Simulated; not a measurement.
# Elastic constants of NbN at 22 GPa (stress–strain coefficients): input and output

Computed with DFT PBEsol, scalar-relativistic, plane waves, PAW.

Launched with:
```bash
dft run input.yaml --threads 1 --pin off --max-ram 3072MiB --backend cpu --events-out ev --progress --plain --runs-dir out
```

Input (bare energies are in eV):
```yaml
crystal:
  lattice:
    - [2.9038686382, 0.0, 0.0]
    - [-1.4519343191, 2.5148240099, 0.0]
    - [0.0, 0.0, 5.4020475851]
  atoms:
    - { symbol: Nb, position: [0.3333333333, 0.6666666667, 0.25] }
    - { symbol: Nb, position: [0.6666666667, 0.3333333333, 0.75] }
    - { symbol: "N", position: [0.0, 0.0, 0.0] }
    - { symbol: "N", position: [0.0, 0.0, 0.5] }
basis:
  ecutwfc: 420
kpoints:
  mp_grid: { grid: [18, 18, 8] }
hamiltonian:
  xc: pbesol
scf:
  occupations: { method: fermi_dirac, width: 0.15 }
output:
  forces: true
  stress: true
  eigenvalues: true
elastic:
  mode: relaxed_ion
  amplitude: 0.005
  stencil: two_point
```

From the output:
```
--- Elastic constants: 3 strain directions × 2 members + reference (group order 24) ---
  dense FFT box of the reference and of every strained cell: 20×20×40
  strains applied: 11, 33, 23; error gains: componentwise 1.00 (the most a stress slope's error grows in a printed constant), spectral 1.41 (1 for all six strains in a standard setting)
  C = ∂σ_k/∂η_j (tension-positive GPa; Voigt order 11 22 33 23 13 12):
       740.382    296.851    258.893      0.000      0.000      0.000
       296.851    740.382    258.893      0.000      0.000      0.000
       258.849    258.849    783.621      0.000      0.000     -0.000
         0.000      0.000      0.000    263.624     -0.000      0.000
         0.000      0.000      0.000     -0.000    263.624      0.000
        -0.000      0.000      0.000      0.000      0.000    221.765
  reference stress σ⁰ (GPa):    -21.998    -21.998    -22.000     -0.000     -0.000      0.000
  C* (energy form; C + prestress term) asymmetry max|C*_kj − C*_jk| = 4.570e-2 GPa — a small one proves nothing (zero by symmetry where the batch's group is 432, −43m or m−3m); a large one is finite-difference/SCF noise where every solve ...
  moduli (Voigt/Reuss/Hill, GPa): K = 432.62/432.62/432.62   G = 246.46/244.75/245.60   E = 619.56   ν = 0.261
  mechanically stable: yes (min eigenvalue of sym C = 221.77 GPa)
  the stresses are not corrected for the forces that the relaxations left standing (`elastic.f_tol`)
  strain η (Voigt 11):  stress-route row diagonal C_11 = 740.38 GPa, energy-path curvature d²(F+E_count+ΔE)/dδ²/Ω₀ = 740.35 GPa
         δ    σ_11 (GPa) F (eV) n_scf n_hpsi n_pw
    -5.000e-3     -25.7526       -9752.9663878       8  165174    780   relax 3 steps, max|allowed force component| 1.43e-6 eV/Å
     5.000e-3     -18.3488       -9753.0206174       8  166812    792   relax 3 steps, max|allowed force component| 2.05e-7 eV/Å
  strain η (Voigt 33):  stress-route row diagonal C_33 = 783.62 GPa, energy-path curvature d²(F+E_count+ΔE)/dδ²/Ω₀ = 783.61 GPa
         δ    σ_33 (GPa) F (eV) n_scf n_hpsi n_pw
    -5.000e-3     -25.9613       -9752.9662526       9   87201    786   relax 0 steps, max|allowed force component| 5.55e-17 eV/Å
     5.000e-3     -18.1251       -9753.0204849       7   74082    792   relax 0 steps, max|allowed force component| 5.55e-17 eV/Å
  strain η (Voigt 23):  stress-route row diagonal C_44 = 263.62 GPa, energy-path curvature d²(F+E_count+ΔE)/dδ²/Ω₀ = 274.65 GPa
         δ    σ_23 (GPa) F (eV) n_scf n_hpsi n_pw
    -5.000e-3      -1.3181       -9752.9949401       8  253701    786   relax 3 steps, max|allowed force component| 9.54e-7 eV/Å
     5.000e-3       1.3181       -9752.9949401       8  253626    786   relax 3 steps, max|allowed force component| 7.48e-6 eV/Å
```

Time: 2.4 min on 1 thread of AMD EPYC 9R45 96-Core Processor (Zen 5) (shared host), peak memory 0.84 GiB.

In a metal, frequencies and elastic constants depend on the k mesh and the smearing, soft modes and shear constants most. Other phases may be more stable at this pressure.

This form isn't the usual stable structure of the compound at low pressure.